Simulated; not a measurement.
# MgCl2: an axial (c/a) deformation path

An exercise on one series of results from a longer session: the logs are not shown, and one member is left open.

The COD entry's cell or inner coordinates are ideal or old and differ from later refinements, so a difference from it is no clean test against experiment.

Method: DFT LDA, scalar-relativistic, plane waves, PAW.

## The starting structure

Symmetry: R-3m, No. 166, trigonal system. Conventional cell: a = 3.567 Å, b = 3.567 Å, c = 17.104 Å, α = 90.00°, β = 90.00°, γ = 120.00°. Around Mg (site symmetry -3m) lie 6 Cl at 2.47 Å. Cl (site symmetry 3m) has 3 Mg at 2.47 Å as nearest neighbours.

As a file:

```cif
data_structure
_symmetry_space_group_name_H-M 'P 1'
_symmetry_Int_Tables_number 1
_cell_length_a 6.0618
_cell_length_b 6.0618
_cell_length_c 6.0618
_cell_angle_alpha 34.221
_cell_angle_beta 34.221
_cell_angle_gamma 34.221
_cell_volume 62.82
loop_
_atom_site_label
_atom_site_type_symbol
_atom_site_fract_x
_atom_site_fract_y
_atom_site_fract_z
_atom_site_occupancy
Mg1 Mg 0.00000 0.00000 0.00000 1
Cl1 Cl 0.25379 0.25379 0.25379 1
Cl2 Cl 0.74621 0.74621 0.74621 1
```

This cell was relaxed beforehand with the same method: volume 20.94 Å³/atom, gap on the mesh 5.37 eV.

The first run:

Input file input.yaml:

```yaml
crystal:
  lattice:
    - [1.7834743773, 1.0296894118, 5.7012362184]
    - [-1.7834743773, 1.0296894118, 5.7012362184]
    - [0.0, -2.0593788237, 5.7012362184]
  atoms:
    - { symbol: Mg, position: [0.0, 0.0, 0.0] }
    - { symbol: Cl, position: [0.2537861009, 0.2537861009, 0.2537861009] }
    - { symbol: Cl, position: [0.7462138991, 0.7462138991, 0.7462138991] }
basis:
  ecutwfc: 420
kpoints:
  mp_grid: { grid: [9, 9, 9] }
hamiltonian:
  xc: lda
scf:
  occupations: { method: gaussian, width: 0.05 }
output:
  forces: true
  stress: true
  eigenvalues: true
```

Among the steps run: The reference: the undisturbed cell on the scan's mesh; Point ρ = 0.850; ρ = 1.200; ρ = 0.920; Point ρ = 1.100; Point ρ = 0.960; At ρ = 1.050; ρ = 0.800; Point ρ = 1.300.

One table of the session follows, with a row left open; its other results are not shown here.

Collected from the runs (energy zero: the undisturbed cell):

```
    ρ  ΔE (meV/atom)  pressure (GPa)  gap on the mesh (eV)
0.800           75.7            -0.6                  4.27
0.850           42.8            -0.5                  4.53
0.920              ?               ?                     ?
0.960            3.0            -0.1                  5.15
1.000            0.0             0.0                  5.37
1.050            4.8             0.2                  5.62
1.100           19.1             0.3                  5.53
1.200           75.8             0.7                  5.13
1.300          169.9             1.1                  4.47
```

**Question.** Estimate the row for ρ = 0.920.

Worked estimate for «ΔE (meV/atom)». A straight line through the neighbours (0.850, 42.8) and (0.960, 3.0) gives 42.8 + (3.0 − 42.8) × (0.920 − 0.850) / (0.960 − 0.850) = 17.5; a parabola fitted to 4 rows on both sides gives 12.2.

As computed: ΔE (meV/atom): 12.2; pressure (GPa): -0.2; gap on the mesh (eV): 4.93. In «ΔE (meV/atom)» the line misses by +5.3 and the parabola by 0.0.

Wall times with 3 atoms in the input, where recorded: LDA single point (9 runs), 3.2 to 3.7 s each; LDA cell relaxation, 16 s. They ran on one thread (processor not recorded). This isn't a like-for-like benchmark. The program was a development build.
